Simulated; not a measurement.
Crystal: Ga.

```
Ga
1.0
    -1.38440    1.38440    2.31122
     1.38440   -1.38440    2.31122
     1.38440    1.38440   -2.31122
Ga
1
Direct
  0.00000 0.00000 0.00000
```

This isn't the form of Ga at room conditions, which is orthorhombic.

Base run:

```yaml
Program: an electronic-structure code
Functional: LDA
Potentials_or_basis: all-electron LAPW, scalar-relativistic
Cutoff: 238 eV (chosen from the basis error)
Basis_error_allowed: 0.001 eV/atom
k_mesh: 13 × 13 × 13
Occupations: fermi-dirac, width 0.05 eV
Spin: no spin polarisation
```

Its results: pressure -2.4 GPa.

The run is repeated on the same cell with these changes: functional from LDA to r2SCAN. What comes out?

Pressure 0.2 GPa.

Wall times: LDA band structure, 14 s; r2SCAN band structure, 18 s. They ran on one thread of AMD EPYC 7R43 (Zen 3). Each time covers all that its run computed. The hosts were shared, so the times are rough. The program was a development build.
